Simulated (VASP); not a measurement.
Here is a VASP 6.6.1 calculation.

Contents of INCAR:

```
SYSTEM = CoAs2
PREC = Accurate ; ENCUT = 520
EDIFF = 1E-6 ; ISMEAR = 0
SIGMA = 0.1 ; LREAL = .False.
LASPH = .True. ; NELM = 100
ALGO = Fast ; ISIF = 2
LWAVE = .False. ; LCHARG = .False.
GGA = PS ; NBANDS = 28
```

KPOINTS

```
Automatic mesh
0
Gamma
  8 6 12
  0 0 0
```

File POSCAR:

```
CoAs2
1.0
    5.0594408149      0.0000000000      0.0000000000
    0.0000000000      5.8217098167      0.0000000000
    0.0000000000      0.0000000000      3.0576515649
Co As
2 4
Direct
    0.5000000000      0.5000000000      0.5000000000
    0.0000000000      0.0000000000      0.0000000000
    0.6881143240      0.1367721590      0.5000000000
    0.3118856760      0.8632278410      0.5000000000
    0.1881143240      0.3632278410      0.0000000000
    0.8118856760      0.6367721590      0.0000000000
```

Potentials or basis: VASP PAW PBE potentials, release 64 (Co, As).

Launch:

```console
$ cat potpaw_PBE.64/Co/POTCAR potpaw_PBE.64/As/POTCAR > POTCAR
$ mpirun -np 1 vasp_std > vasp.out
```

(1) What does it give for the pressure?

(2) Estimate the largest force.

Answers

(1) -1.2 GPa.

(2) 0.030 eV/Å.

Caveat: the PAW data sets were made with another functional, which shifts forces and pressure a little.

The PBEsol single point behind this (6 atoms in its input) needed 3.1 min (wall time) on one MPI rank of Intel Xeon 6975P-C (Granite Rapids). The host was shared with other jobs.
